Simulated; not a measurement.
# SiRu (P2_13): notebook

The runs below take SiRu through single point, equation of state, with r2SCAN.

Everything below comes from runs of the program. Logs are shortened: lines on timing, memory, paths and dates and some standing lists are left out, and cuts for length are marked.

### 1 The structure

Symmetry: P2_13, No. 198, cubic system. The conventional cell has a = 4.709 Å, b = 4.709 Å, c = 4.709 Å, α = 90.00°, β = 90.00°, γ = 90.00°. Ru (site symmetry 3) is surrounded by 7 Si at 2.38 to 2.70 Å. Si (site symmetry 3) is surrounded by 7 Ru at 2.38 to 2.70 Å.

The cell comes from a database or a generator and needn't be the stable form of this composition.

### 2 Single point, r2SCAN, 12.27 Å³/atom (volume scaled by 0.94)

input.yaml

```yaml
crystal:
  lattice:
    - [4.6124746258, 0.0, 0.0]
    - [0.0, 4.6124746258, 0.0]
    - [0.0, 0.0, 4.6124746258]
  atoms:
    - { symbol: Ru, position: [0.12940551, 0.12940551, 0.12940551] }
    - { symbol: Ru, position: [0.37059449, 0.87059449, 0.62940551] }
    - { symbol: Ru, position: [0.62940551, 0.37059449, 0.87059449] }
    - { symbol: Ru, position: [0.87059449, 0.62940551, 0.37059449] }
    - { symbol: Si, position: [0.83757773, 0.83757773, 0.83757773] }
    - { symbol: Si, position: [0.66242227, 0.16242227, 0.33757773] }
    - { symbol: Si, position: [0.33757773, 0.66242227, 0.16242227] }
    - { symbol: Si, position: [0.16242227, 0.33757773, 0.66242227] }
hamiltonian:
  xc: r2scan
  pseudopotentials: { kind: paw }
kpoints:
  mp_grid: { grid: [6, 6, 6] }
scf:
  occupations: { method: fermi_dirac, width: 0.05 }
output:
  forces: true
  stress: true
  eigenvalues: true
```

Potentials or basis: built-in PAW.

Command:

```sh
$ dft run input.yaml --threads 4 --pin off --max-ram 11264MiB --backend cpu --events-out ev --progress --plain --runs-dir out
```

What it wrote:

```text
Warning: RAYON_NUM_THREADS=4 ignored (pool sized by the plan → 4); use --threads N
Engine: dft, aarch64-unknown-linux-gnu
Pseudopotentials: kind: paw
Pseudopotential: Ru, paw, valence charge 16, recommended cutoff 500 eV (meta_gga), Ru.paw
Pseudopotential: Si, paw, valence charge 4, recommended cutoff 500 eV (meta_gga), Si.paw
Functional definition: r2SCAN
  parameter k0 = 0.174
  parameter k1 = 0.065
  parameter a1 = 4.9479
  exchange = r2scan_x(k0 = k0, k1 = k1, a1 = a1)
  correlation = r2scan_c
Crystal: 8 atoms, lattice volume = 98.130 Å³
Basis set: ecut = 500 eV, 2517 PW (Γ), exchange–correlation on 144×144×144 points (64 copies of the dense FFT grid, shifted against one another)
Bands: 48, of which v1, the nominal top of the filled ones, is band 40 counted from 1 (39 counted from 0)
Symmetry: 12 space group operations
Space group: P213 (ITA 198), of the structure as read, at distance tolerance 4.6e-5 Å
k-points: 24 of 216 (time reversal used)
Non-local potential: Ru, projectors of the file, l = 0: 3, l = 1: 2, l = 2: 2, l = 3: 1
Non-local potential: Si, projectors of the file, l = 0: 2, l = 1: 2, l = 2: 2
PAW form: soft (Blöchl's): semilocal exchange-correlation on the pseudo side does not see the compensation charge
PAW frozen core: Ru, regenerated for the run's functional (the file was generated under x = pbe(κ = 0.804, μ = 0.2195149727645171), c = pbe(β = 0.06672455060314922))
PAW frozen core: Si, regenerated for the run's functional (the file was generated under x = pbe(κ = 0.804, μ = 0.2195149727645171), c = pbe(β = 0.06672455060314922))
PAW one-centre angular grid: Ru, 590 points (default); XC on 160 Gauss nodes
PAW one-centre angular grid: Si, 302 points (default); XC on 160 Gauss nodes
Initial density: superposition of atomic densities (neutral atoms: chi_scale 0, normalization atom), corrected by the library's trained network
Initial wavefunctions: pseudopotential atomic-orbital guess
Functional: x = r2scan, c = r2scan; τ floored in thin density (d = 2e-4 eV/Å³)
SCF iter   1: F=—  HF=-26123.940958 eV  |F-HF|=—  |Δ(HF+E_count)|=         —  Δρ=1.43e-2  dr2=7.77e-2  dr2_τ=1.40e-1  ethr=1.77e-3  ⟨swp⟩=6.4  Hψ=4431  notcnv=0  defer=2
preconditioner: auto → Resta (q_TF=auto, 2.637 Å⁻¹)  ε∞=12.4  [insulator: Δε(μ)=0.365 eV  Ē_g=7.693 eV  σ=0.050 eV  W_gap=0.95  n_scr=26 (ndim 8)  ℏωp=26.0 eV  f_vac=0.000  D(μ)=0.34/eV (n_scr^D=0)  ε∞_Penn≈12.4]
SCF iter   2: F=—  HF=-26124.049497 eV  |F-HF|=—  |Δ(HF+E_count)|=   1.09e-1  Δρ=8.42e-3  dr2=2.88e-2  dr2_τ=6.75e-4  ethr=9.72e-5  ⟨swp⟩=2.0  Hψ=2071  notcnv=0  defer=41
SCF iter   3: F=—  HF=-26124.052346 eV  |F-HF|=—  |Δ(HF+E_count)|=   2.85e-3  Δρ=1.02e-3  dr2=3.64e-4  dr2_τ=7.68e-5  ethr=3.60e-5  ⟨swp⟩=2.0  Hψ=2222  notcnv=0  defer=41
SCF iter   4: F=—  HF=-26124.052392 eV  |F-HF|=—  |Δ(HF+E_count)|=   4.65e-5  Δρ=2.66e-4  dr2=5.26e-5  dr2_τ=4.89e-6  ethr=4.55e-7  ⟨swp⟩=2.5  Hψ=2217  notcnv=0  defer=41
SCF iter   5: F=—  HF=-26124.052413 eV  |F-HF|=—  |Δ(HF+E_count)|=   2.10e-5  Δρ=8.54e-5  dr2=7.50e-6  dr2_τ=1.11e-6  ethr=6.57e-8  ⟨swp⟩=2.0  Hψ=1719  notcnv=0  defer=41
SCF iter   6: F=—  HF=-26124.052414 eV  |F-HF|=—  |Δ(HF+E_count)|=   1.35e-6  Δρ=3.08e-5  dr2=8.31e-7  dr2_τ=3.20e-8  ethr=9.38e-9  ⟨swp⟩=2.0  Hψ=1751  notcnv=0  defer=41
SCF iter   7: F=-26124.052415 eV  HF=-26124.052415 eV  |F-HF|=4.57e-8  |Δ(HF+E_count)|=   7.14e-7  Δρ=9.23e-6  dr2=5.69e-8  dr2_τ=3.83e-9  ethr=1.25e-10  ⟨swp⟩=10.6  Hψ=5293  notcnv=0
SCF 1 converged in 7 iterations: F = -26124.052415 eV  dr2 = 5.69e-8
SCF converged after 7 iterations
Free energy (F): -26124.052415 eV
Harris-Foulkes:  -26124.052415 eV  (|F-HF|=4.57e-8)
Internal energy: -26124.047853 eV  (E = F + TS)
E sigma→0 (E₀):  -26124.050134 eV
Entropy (-TS):   -0.004563 eV (-0.570 meV/atom)
Fermi energy:    19.620175 eV
--- Per-component energies (eV) ---
  E_band       = -328.607868
  E_kinetic    = 2261.746779
  E_local      = -6762.601044  (includes V_loc(G=0)·N_el)
  E_nonlocal   = 1471.426396
  E_hartree    = 2418.586047
  E_xc         = -960.119729
  E_vxc        = -1293.937033  (∫ρ·V_xc dr)
  E_paw        = -15996.776491  (= ΣΔE_a)
  E_vpaw       = -927.890969  (= ΣTr[D̂ρ^β])
  E_aug_tail   = 0.000477  (compensation charges beyond the density's cutoff)
  E_vtau       = 85.483441  (kinetic-family band-sum trace: ∫τ·v_τ [+ j·A + Jᵃ·Aᵃ] dr)
  E_ewald      = -8554.760734
  E_core_change = -1.549554  (= ΣΔE_core)
  E_smearing   = -0.004563  (= −TS)
  E_closure    = 0.000000  (closes the sum)
  Σ components = -26124.052415   (vs F -26124.052415, Δ=0.00e0)
--- Forces (eV/Å), atoms counted from 1 ---
  atom   1  Ru     0.26353518     0.26353518     0.26353518
  atom   2  Ru    -0.26353518    -0.26353518     0.26353518
  atom   3  Ru     0.26353518    -0.26353518    -0.26353518
  atom   4  Ru    -0.26353518     0.26353518    -0.26353518
  atom   5  Si     0.14326011     0.14326011     0.14326011
  atom   6  Si    -0.14326011    -0.14326011     0.14326011
  atom   7  Si     0.14326011    -0.14326011    -0.14326011
  atom   8  Si    -0.14326011     0.14326011    -0.14326011
  max |Σ_I F_I| component: 1.94e-16 eV/Å
--- Stress (GPa, compression-positive) ---
       17.847546       0.000000       0.000000
        0.000000      17.847546       0.000000
        0.000000       0.000000      17.847546
  P = ⅓ Tr σ = 17.8475 GPa (178.475 kbar)
--- Band table (eV; the first three rows and the last of 24) ---
  k-point 0: bands = ["-55.4738", "-55.4013", "-55.4013", "-55.4013", "-24.9752", "-24.9752", "-24.9752", "-24.8146", "-24.8146", "-24.8146", "-24.7282", "-24.6029", "-24.6029", "-24.5170", "-24.5170", "-24.5170", "5.8466", "10.3606", "10.3606", "10.3606", "13.4124", "13.4124", "13.4124", "14.2479", "14.3711", "14.3711", "14.3711", "15.3255", "15.3255", "15.3506", "15.3506", "15.3506", "16.7468", "16.7468", "16.7468", "18.9132", "18.9132", "18.9132", "19.0815", "19.0815", "20.7841", "20.7841", "20.7841", "23.2219", "23.2219", "23.2219", "24.5803", "24.5803"]
  k-point 1: bands = ["-55.4701", "-55.4130", "-55.4001", "-55.3944", "-25.0056", "-24.9818", "-24.9316", "-24.8543", "-24.8295", "-24.7580", "-24.7386", "-24.6006", "-24.5890", "-24.5269", "-24.5262", "-24.5134", "6.0696", "9.6559", "10.3886", "10.9124", "12.5822", "13.5867", "13.9391", "13.9821", "14.0826", "14.4526", "15.0131", "15.1630", "15.2477", "15.3283", "15.5171", "15.5233", "16.4668", "16.8663", "17.0699", "18.4183", "18.4728", "18.9520", "19.0755", "19.4523", "20.2867", "20.6351", "21.3529", "22.9030", "23.1062", "23.3954", "24.1295", "24.6201"]
  k-point 2: bands = ["-55.4598", "-55.4283", "-55.3971", "-55.3923", "-25.0178", "-24.9975", "-24.8960", "-24.8594", "-24.8564", "-24.7683", "-24.6952", "-24.6031", "-24.5604", "-24.5471", "-24.5383", "-24.5185", "6.7073", "8.7232", "10.5061", "11.0997", "12.2134", "13.3268", "13.9698", "14.0359", "14.2794", "14.5654", "15.0806", "15.2548", "15.3066", "15.3973", "15.8179", "15.9701", "16.4531", "16.8559", "17.0834", "17.5450", "18.2827", "18.6663", "19.1372", "19.4419", "19.9495", "20.2562", "21.8492", "22.7049", "22.7204", "23.3860", "24.1020", "24.8028"]
  k-point 23: bands = ["-55.4193", "-55.4193", "-55.4193", "-55.4193", "-24.9683", "-24.9683", "-24.9683", "-24.9683", "-24.7358", "-24.7358", "-24.7358", "-24.7358", "-24.5127", "-24.5127", "-24.5127", "-24.5127", "9.6907", "9.6907", "9.6907", "9.6907", "12.6436", "12.6436", "12.6436", "12.6436", "14.8318", "14.8318", "14.8318", "14.8318", "14.9484", "14.9484", "14.9484", "14.9484", "17.7543", "17.7543", "17.7543", "17.7543", "18.2275", "18.2275", "18.2275", "18.2275", "20.3746", "20.3746", "20.3746", "20.3746", "24.4032", "24.4032", "24.4032", "24.4032"]
```

Run time: 11 s. Hardware: 4 threads of Arm Neoverse V1, shared host; peak memory 0.57 GiB.

Results:

```
Free energy            : -26124.0524 eV
Pressure               : 17.8 GPa
Largest force          : 0.456 eV/Å
Band gap on the k mesh : 0.36 eV, indirect (least direct gap 0.43 eV)
```

Caveat: the PAW data sets come from PBE, with cores solved anew for the run's functional, which leaves a small shift of forces and pressure.

### 3 Single point, r2SCAN, 12.53 Å³/atom (volume scaled by 0.96)

Changes to input.yaml since step 2:

```diff
@@ -2,5 +2,5 @@
   lattice:
-    - [4.6124746258, 0.0, 0.0]
-    - [0.0, 4.6124746258, 0.0]
-    - [0.0, 0.0, 4.6124746258]
+    - [4.6449579117, 0.0, 0.0]
+    - [0.0, 4.6449579117, 0.0]
+    - [0.0, 0.0, 4.6449579117]
   atoms:
@@ -25 +25,5 @@
   eigenvalues: true
+  write_density: true
+  write_potential: true
+  elf: true
+  volumetric_format: npy
```

Potentials or basis: built-in PAW.

Command:

```sh
$ dft run input.yaml --threads 4 --pin off --max-ram 11264MiB --backend cpu --events-out ev --progress --plain --runs-dir out
```

Wall time 14 s (4 threads of Arm Neoverse V1, shared host); peak memory 0.59 GiB.

It converged, with:

* Free energy: -26124.2395 eV
* Pressure: 11.0 GPa
* Largest force: 0.286 eV/Å
* Band gap on the k mesh: 0.36 eV, indirect (least direct gap 0.42 eV)

Caveat: the PAW data sets come from PBE, with cores solved anew for the run's functional, which leaves a small shift of forces and pressure.

### 4 Single point, r2SCAN, 12.79 Å³/atom (volume scaled by 0.98)

Changes to input.yaml since step 3:

```diff
@@ -2,5 +2,5 @@
   lattice:
-    - [4.6449579117, 0.0, 0.0]
-    - [0.0, 4.6449579117, 0.0]
-    - [0.0, 0.0, 4.6449579117]
+    - [4.6769931165, 0.0, 0.0]
+    - [0.0, 4.6769931165, 0.0]
+    - [0.0, 0.0, 4.6769931165]
   atoms:
@@ -25,5 +25 @@
   eigenvalues: true
-  write_density: true
-  write_potential: true
-  elf: true
-  volumetric_format: npy
```

Command:

```sh
$ dft run input.yaml --threads 4 --pin off --max-ram 11264MiB --backend cpu --events-out ev --progress --plain --runs-dir out
```

It took 10 s on 4 threads of Arm Neoverse V1, shared host; peak memory 0.57 GiB.

Results (log left out):

- Free energy: -26124.3420 eV
- Pressure: 4.9 GPa
- Largest force: 0.129 eV/Å
- Band gap on the k mesh: 0.36 eV, indirect (least direct gap 0.41 eV)

Caveat: the PAW data sets come from PBE, with cores solved anew for the run's functional, which leaves a small shift of forces and pressure.

### 5 Single point, r2SCAN, 13.05 Å³/atom

Changes to input.yaml since step 4:

```diff
@@ -2,5 +2,5 @@
   lattice:
-    - [4.6769931165, 0.0, 0.0]
-    - [0.0, 4.6769931165, 0.0]
-    - [0.0, 0.0, 4.6769931165]
+    - [4.70859538, 0.0, 0.0]
+    - [0.0, 4.70859538, 0.0]
+    - [0.0, 0.0, 4.70859538]
   atoms:
```

Command:

```sh
$ dft run input.yaml --threads 4 --pin off --max-ram 11264MiB --backend cpu --events-out ev --progress --plain --runs-dir out
```

Run time: 11 s. Hardware: 4 threads of Arm Neoverse V1, shared host; peak memory 0.58 GiB.

The run converged. Its results:

```
Free energy            : -26124.3689 eV
Pressure               : -0.6 GPa
Largest force          : 0.018 eV/Å
Band gap on the k mesh : 0.35 eV, indirect (least direct gap 0.41 eV)
```

Caveat: the PAW data sets come from PBE, with cores solved anew for the run's functional, which leaves a small shift of forces and pressure.

### 6 Single point, r2SCAN, 13.31 Å³/atom (volume scaled by 1.02)

Changes to input.yaml since step 5:

```diff
@@ -2,5 +2,5 @@
   lattice:
-    - [4.70859538, 0.0, 0.0]
-    - [0.0, 4.70859538, 0.0]
-    - [0.0, 0.0, 4.70859538]
+    - [4.7397790396, 0.0, 0.0]
+    - [0.0, 4.7397790396, 0.0]
+    - [0.0, 0.0, 4.7397790396]
   atoms:
```

Potentials or basis: built-in PAW.

Command:

```sh
$ dft run input.yaml --threads 4 --pin off --max-ram 11264MiB --backend cpu --events-out ev --progress --plain --runs-dir out
```

Run time: 12 s. Hardware: 4 threads of Arm Neoverse V1, shared host; peak memory 0.58 GiB.

Results (log left out):

| Item | Value |
| --- | --- |
| Free energy | -26124.3282 eV |
| Pressure | -5.5 GPa |
| Largest force | 0.153 eV/Å |
| Band gap on the k mesh | 0.35 eV, indirect (least direct gap 0.40 eV) |

Caveat: the PAW data sets come from PBE, with cores solved anew for the run's functional, which leaves a small shift of forces and pressure.

### 7 Single point, r2SCAN, 13.57 Å³/atom (volume scaled by 1.04)

Changes to input.yaml since step 6:

```diff
@@ -2,5 +2,5 @@
   lattice:
-    - [4.7397790396, 0.0, 0.0]
-    - [0.0, 4.7397790396, 0.0]
-    - [0.0, 0.0, 4.7397790396]
+    - [4.770557688, 0.0, 0.0]
+    - [0.0, 4.770557688, 0.0]
+    - [0.0, 0.0, 4.770557688]
   atoms:
```

Command:

```sh
$ dft run input.yaml --threads 4 --pin off --max-ram 11264MiB --backend cpu --events-out ev --progress --plain --runs-dir out
```

Run time: 11 s. Hardware: 4 threads of Arm Neoverse V1, shared host; peak memory 0.58 GiB.

Results (log left out):

| Property | Result |
| --- | --- |
| Free energy | -26124.2271 eV |
| Pressure | -9.9 GPa |
| Largest force | 0.279 eV/Å |
| Band gap on the k mesh | 0.34 eV, indirect (least direct gap 0.40 eV) |

Caveat: the PAW data sets come from PBE, with cores solved anew for the run's functional, which leaves a small shift of forces and pressure.

### 8 Single point, r2SCAN, 13.83 Å³/atom (volume scaled by 1.06)

Changes to input.yaml since step 7:

```diff
@@ -2,5 +2,5 @@
   lattice:
-    - [4.770557688, 0.0, 0.0]
-    - [0.0, 4.770557688, 0.0]
-    - [0.0, 0.0, 4.770557688]
+    - [4.800944225, 0.0, 0.0]
+    - [0.0, 4.800944225, 0.0]
+    - [0.0, 0.0, 4.800944225]
   atoms:
@@ -25 +25,5 @@
   eigenvalues: true
+  write_density: true
+  write_potential: true
+  elf: true
+  volumetric_format: npy
```

Command:

```sh
$ dft run input.yaml --threads 4 --pin off --max-ram 11264MiB --backend cpu --events-out ev --progress --plain --runs-dir out
```

Run time: 13 s. Hardware: 4 threads of Arm Neoverse V1, shared host; peak memory 0.6 GiB.

The run converged. Its results:

- Free energy: -26124.0722 eV
- Pressure: -13.8 GPa
- Largest force: 0.396 eV/Å
- Band gap on the k mesh: 0.33 eV, indirect (least direct gap 0.39 eV)

Caveat: the PAW data sets come from PBE, with cores solved anew for the run's functional, which leaves a small shift of forces and pressure.

### 9 Equation of state, r2SCAN

Potentials or basis: built-in PAW.

No new run: the results of the series are fitted here.

What came out:

- Equilibrium volume: 13.02 Å³/atom
- Bulk modulus at fixed shape and positions: 262 GPa
- Pressure derivative of the bulk modulus: 4.6

Energy against volume, from the lowest point:
```csv
volume (Å³/atom),energy (meV/atom)
12.266,39.56
12.527,16.18
12.788,3.36
13.049,0.00
13.310,5.10
13.571,17.73
13.832,37.09
```

Caveat: the cell was scaled at fixed shape and fractional positions, which overstates the stiffness of a crystal with free parameters, most of all of layers and chains; the PAW data sets were made with another functional, which shifts forces and pressure a little.
